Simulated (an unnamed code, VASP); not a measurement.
Given: the input of a run of VASP 6.6.1 on GaP.

Contents of INCAR:

```
SYSTEM = GaP
PREC     = Accurate       ! precision mode
ENCUT    = 520            ! plane-wave cutoff, eV
EDIFF    = 1E-6           ! SCF threshold, eV
ISMEAR   = 0              ! smearing method
SIGMA    = 0.024          ! smearing width, eV
LREAL    = .FALSE.        ! projectors in reciprocal space
LASPH    = .TRUE.         ! aspherical terms in the spheres
NELM     = 100            ! most SCF steps
ALGO     = Normal         ! electronic algorithm
ISIF     = 2              ! what is computed and relaxed
LWAVE    = .FALSE.        ! write WAVECAR
LCHARG   = .TRUE.         ! write CHGCAR
GGA      = PE             ! functional
LELF     = .TRUE.         ! ELF
LVHAR    = .TRUE.
```

File KPOINTS:

```
regular mesh
0
G
  8 8 4
  0 0 0
```

The input POSCAR:

```
GaP
1.0
    3.8417188846      0.0000000000      0.0000000000
   -1.9208594423      3.3270261483      0.0000000000
    0.0000000000      0.0000000000      6.3329327300
Ga P
2 2
Direct
    0.3333333333      0.6666666667      0.0000544900
    0.6666666667      0.3333333333      0.5000544900
    0.3333333333      0.6666666667      0.3739455100
    0.6666666667      0.3333333333      0.8739455100
```

Potentials or basis: VASP PAW PBE potentials, release 64 (Ga_d, P).

Run with:

```bash
$ cat potpaw_PBE.64/Ga_d/POTCAR potpaw_PBE.64/P/POTCAR > POTCAR
$ mpirun -np 1 vasp_std > vasp.out
```

**Question.** Translate it to the unnamed code. Potentials there: unnamed-code PAW.

**Answer.** As run (the cutoff follows the program's own potentials):

The input input.yaml:

```yaml
crystal:
  lattice:
    - [3.8417188846, 0.0, 0.0]
    - [-1.9208594423, 3.3270261483, 0.0]
    - [0.0, 0.0, 6.33293273]
  atoms:
    - { symbol: Ga, position: [0.3333333333, 0.6666666667, 5.449e-05] }
    - { symbol: Ga, position: [0.6666666667, 0.3333333333, 0.50005449] }
    - { symbol: P, position: [0.3333333333, 0.6666666667, 0.37394551] }
    - { symbol: P, position: [0.6666666667, 0.3333333333, 0.87394551] }
hamiltonian:
  xc: pbe
  pseudopotentials: { kind: paw }
kpoints:
  mp_grid: { grid: [8, 8, 4] }
scf:
  occupations: { method: gaussian, width: 0.024 }
output:
  forces: true
  stress: true
  eigenvalues: true
```

Potentials or basis: unnamed-code PAW.

Run with:

```sh
$ dft run input.yaml --threads 2 --pin off --max-ram 5632MiB --backend cpu --events-out ev --progress --plain --runs-dir out
```

Both were run:

|  | VASP | unnamed code | unnamed code less VASP |
| --- | --- | --- | --- |
| gap on the k mesh at the Fermi level (eV) | 1.37 | 1.37 | +0.001 |
| least direct gap on the mesh (eV) | 1.37 | 1.37 | +0.001 |
| pressure (GPa) | 2.4 | 2.5 | +0.10 |

A k mesh can miss the band edges. Expect the measured gap to be larger: semilocal functionals such as PBE lack the derivative discontinuity.

How long it took:

- unnamed code: 4.1 s of wall time on 2 threads of an Intel Xeon at 2.7 GHz, started by `dft run input.yaml --threads 2 --pin off --max-ram 5632MiB --backend cpu --events-out ev --progress --plain --runs-dir out`.

Each run was timed once on a host shared with other jobs, which can slow it. A time includes anything else that the run computed. The unnamed code was a development build. These times show the scale of the cost.
